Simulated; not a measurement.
The cell comes from COD entry 2310164, which wasn't checked; take it as a given geometry.

NbIr: DFT, r2SCAN, all-electron LAPW, scalar-relativistic. What sets it apart from a plain run of this crystal: functional r2scan.

Command: `dft run input.yaml --threads 1 --pin off --max-ram 2048MiB --backend cpu --events-out ev --progress --plain --runs-dir out` The run took 110 s on 1 thread of Arm Neoverse V2 (shared host), peak memory 1.2 GiB.

```yaml
crystal:
  lattice:
    - [2.848, 0.0, 0.0]
    - [0.0, 2.848, 0.0]
    - [0.0, 0.0, 3.863]
  atoms:
    - { symbol: Nb, position: [0.5, 0.5, 0.5] }
    - { symbol: Ir, position: [0.0, 0.0, 0.0] }
kpoints:
  mp_grid: { grid: [14, 14, 11] }
  band_path:
    path:
      - [0.0, 0.0, 0.0]
      - [0.0, 0.5, 0.0]
      - [0.5, 0.5, 0.0]
      - [0.0, 0.0, 0.0]
      - [0.0, 0.0, 0.5]
      - [0.0, 0.5, 0.5]
      - [0.5, 0.5, 0.5]
      - [0.0, 0.0, 0.5]
      - [0.0, 0.5, 0.0]
    npoints: 5
scf:
  occupations: { method: fermi_dirac, width: 0.08 }
hamiltonian:
  xc: r2scan
  pseudopotentials: { kind: all_electron, lapw: { basis_error: 0.00025 } }
output:
  forces: true
  stress: true
  eigenvalues: true
```

Output (standing set-up lines are left out):

```
Functional definition: r2SCAN
  parameter k0 = 0.174
  parameter k1 = 0.065
  parameter a1 = 4.9479
  exchange = r2scan_x(k0 = k0, k1 = k1, a1 = a1)
  correlation = r2scan_c
Basis set: ecut = 291.00820910475124 eV, 359 PW (Γ), exchange–correlation at level 3
Functional: x = r2scan, c = r2scan; τ floored in thin density (d = 2e-4 eV/Å³)
iter 1 solved again at ethr=5.72e-3 eV; its pass at ethr=1.00e-1 eV (dr2=4.12e0 eV) is discarded
SCF iter   1: F=—  HF=-589045.508231 eV  |F-HF|=—  |Δ(HF+E_count)|=         —  Δρ=8.04e-2  dr2=4.12e0  dr2_τ=1.17e0  ethr=5.72e-3  ⟨swp⟩=2.0  Hψ=57320  notcnv=0
preconditioner: auto → Kerker (q_TF=auto, 3.134 Å⁻¹)  [metal: Δε(μ)=0.001 eV  Ē_g=11.197 eV  σ=0.080 eV  W_gap=0.00  n_scr=18 (ndim 8)  ℏωp=24.8 eV  f_vac=0.000  D(μ)=1.30/eV (n_scr^D=6)]
iter 2 solved again at ethr=4.34e-4 eV; its pass at ethr=5.72e-3 eV (dr2=3.13e-1 eV) is discarded
SCF iter   2: F=—  HF=-589044.339937 eV  |F-HF|=—  |Δ(HF+E_count)|=    1.17e0  Δρ=2.77e-2  dr2=3.13e-1  dr2_τ=6.98e0  ethr=4.34e-4  ⟨swp⟩=2.0  Hψ=46443  notcnv=0
SCF iter   3: F=—  HF=-589044.197297 eV  |F-HF|=—  |Δ(HF+E_count)|=   1.43e-1  Δρ=3.28e-2  dr2=6.88e-1  dr2_τ=3.47e-1  ethr=4.34e-4  ⟨swp⟩=2.0  Hψ=27787  notcnv=0
SCF iter   4: F=—  HF=-589044.114878 eV  |F-HF|=—  |Δ(HF+E_count)|=   8.24e-2  Δρ=1.64e-2  dr2=1.58e-1  dr2_τ=5.02e-2  ethr=4.34e-4  ⟨swp⟩=2.0  Hψ=25595  notcnv=0
SCF iter   5: F=—  HF=-589044.127161 eV  |F-HF|=—  |Δ(HF+E_count)|=         —  Δρ=5.31e-3  dr2=1.76e-2  dr2_τ=2.40e-1  ethr=2.20e-4  ⟨swp⟩=2.0  Hψ=27221  notcnv=0
the basis was enlarged: its passes take 13.5 MiB over the memory plan, 1 of 1 planned eigensolver slots
SCF iter   6: F=—  HF=-589044.126849 eV  |F-HF|=—  |Δ(HF+E_count)|=   3.13e-4  Δρ=2.20e-3  dr2=3.22e-3  dr2_τ=1.05e-3  ethr=2.44e-5  ⟨swp⟩=2.0  Hψ=27942  notcnv=0
SCF iter   7: F=—  HF=-589044.126895 eV  |F-HF|=—  |Δ(HF+E_count)|=   4.62e-5  Δρ=1.01e-3  dr2=6.94e-4  dr2_τ=2.34e-3  ethr=4.47e-6  ⟨swp⟩=2.0  Hψ=27942  notcnv=0
SCF iter   8: F=—  HF=-589044.126804 eV  |F-HF|=—  |Δ(HF+E_count)|=   9.09e-5  Δρ=3.86e-4  dr2=7.79e-5  dr2_τ=1.27e-5  ethr=9.64e-7  ⟨swp⟩=2.0  Hψ=27942  notcnv=0
SCF iter   9: F=—  HF=-589044.126806 eV  |F-HF|=—  |Δ(HF+E_count)|=   1.57e-6  Δρ=1.14e-4  dr2=9.84e-6  dr2_τ=1.08e-5  ethr=1.08e-7  ⟨swp⟩=2.0  Hψ=27950  notcnv=0
SCF iter  10: F=—  HF=-589044.126805 eV  |F-HF|=—  |Δ(HF+E_count)|=   7.04e-7  Δρ=5.45e-5  dr2=1.47e-6  dr2_τ=2.90e-6  ethr=1.37e-8  ⟨swp⟩=2.0  Hψ=27946  notcnv=0
SCF iter  11: F=—  HF=-589044.126805 eV  |F-HF|=—  |Δ(HF+E_count)|=   3.46e-7  Δρ=1.56e-5  dr2=1.44e-7  dr2_τ=2.11e-7  ethr=2.05e-9  ⟨swp⟩=2.0  Hψ=27942  notcnv=0
SCF iter  12: F=-589044.126805 eV  HF=-589044.126805 eV  |F-HF|=4.77e-9  |Δ(HF+E_count)|=   1.66e-8  Δρ=5.33e-6  dr2=1.19e-8  dr2_τ=7.52e-9  ethr=2.00e-10  ⟨swp⟩=2.0  Hψ=27942  notcnv=0
SCF 1 converged in 12 iterations: F = -589044.126805 eV  dr2 = 1.19e-8
NSCF: frozen V_eff on 41 k-points
SCF converged after 12 iterations
Free energy (F): -589044.126805 eV
Harris-Foulkes:  -589044.126805 eV  (|F-HF|=4.77e-9)
Internal energy: -589044.095373 eV  (E = F + TS)
E sigma→0 (E₀):  -589044.111089 eV
Entropy (-TS):   -0.031431 eV (-15.716 meV/atom)
Fermi energy:    25.792845 eV
--- Per-component energies (eV) ---
  E_band       = -7610.200529
  E_kinetic    = 656364.247850
  E_xc         = -12789.667813
  E_electrostatic = -1232618.675410  (all electrons and nuclei)
  E_smearing   = -0.031431  (= −TS)
  E_closure    = 0.000000  (closes the sum)
  Σ components = -589044.126805   (vs F -589044.126805, Δ=0.00e0)
  Basis errors (estimates in eV, not in F): energy 8.9e-5 per atom: plane waves 7.6e-5 (5.3e-5 summed), levels above the bands 9.0e-72, relativity 8.7e-7, radial functions 1.3e-5, core shells 1.2e-7; eigenvalues (radial functions only) 2.9e-7; not estimated: angular momenta, meshes, grids; target (lapw.basis_error) 2.5e-4; muffin-tin radii Nb 1.366 Å, Ir 1.424 Å
--- Forces (eV/Å), atoms counted from 1 ---
  atom   1  Nb     0.00000000     0.00000000     0.00000000
  atom   2  Ir    -0.00000000     0.00000000     0.00000000
  max |Σ_I F_I| component: 9.86e-32 eV/Å
--- Stress (GPa, compression-positive) ---
        3.232332       0.000000       0.000000
        0.000000       3.232332       0.000000
        0.000000       0.000000       3.007005
  P = ⅓ Tr σ = 3.1572 GPa (31.572 kbar)
--- Band table (eV; the first three rows and the last of 216) ---
  k-point 0: bands = ["-417.8627", "-323.3840", "-323.3619", "-323.3619", "-263.3900", "-263.3779", "-263.3601", "-263.3601", "-263.3150", "-169.5873", "-169.5797", "-169.5797", "-169.5678", "-169.5622", "-68.2288", "-31.2845", "-31.2805", "-31.2805", "-31.2741", "-31.2413", "-31.2413", "-31.2314", "-30.9449", "-24.5332", "-24.3568", "-24.3568", "-6.3136", "-5.7506", "-5.7506", "16.8718", "19.6003", "20.0422", "23.4035", "23.4035", "24.7760", "25.4360", "27.4264", "29.7093", "30.4588", "30.4588", "30.5019", "37.8640", "37.8640", "39.3116"]
  k-point 1: bands = ["-417.8627", "-323.3840", "-323.3619", "-323.3619", "-263.3900", "-263.3779", "-263.3601", "-263.3601", "-263.3150", "-169.5873", "-169.5797", "-169.5797", "-169.5678", "-169.5622", "-68.2287", "-31.2845", "-31.2805", "-31.2805", "-31.2741", "-31.2413", "-31.2413", "-31.2314", "-30.9456", "-24.5318", "-24.3568", "-24.3568", "-6.3227", "-5.7513", "-5.7513", "16.9977", "19.6790", "20.0933", "23.4581", "23.4581", "24.6582", "25.4527", "27.2409", "29.3738", "30.1987", "30.1987", "30.4650", "38.2639", "38.2639", "39.5544"]
  k-point 2: bands = ["-417.8627", "-323.3840", "-323.3619", "-323.3619", "-263.3900", "-263.3779", "-263.3601", "-263.3601", "-263.3150", "-169.5873", "-169.5797", "-169.5797", "-169.5678", "-169.5622", "-68.2287", "-31.2846", "-31.2805", "-31.2805", "-31.2741", "-31.2413", "-31.2413", "-31.2314", "-30.9474", "-24.5281", "-24.3565", "-24.3565", "-6.3470", "-5.7532", "-5.7532", "17.3606", "19.9038", "20.2413", "23.6159", "23.6159", "24.3377", "25.4985", "26.6569", "28.6233", "29.5658", "29.5658", "30.3656", "39.3145", "39.3145", "40.2474"]
  k-point 215: bands = ["-417.8627", "-323.3840", "-323.3619", "-323.3619", "-263.3900", "-263.3779", "-263.3601", "-263.3601", "-263.3150", "-169.5873", "-169.5797", "-169.5797", "-169.5678", "-169.5622", "-68.2026", "-31.2835", "-31.2835", "-31.2831", "-31.2719", "-31.2407", "-31.2407", "-31.2340", "-30.7016", "-24.6065", "-24.6065", "-24.4783", "-6.6535", "-6.6535", "-6.1586", "20.8151", "21.8906", "21.9924", "21.9924", "23.6673", "23.6673", "24.5558", "27.3669", "28.5970", "31.9142", "32.9441", "36.2046", "36.2046", "37.3755", "37.3755"]
```
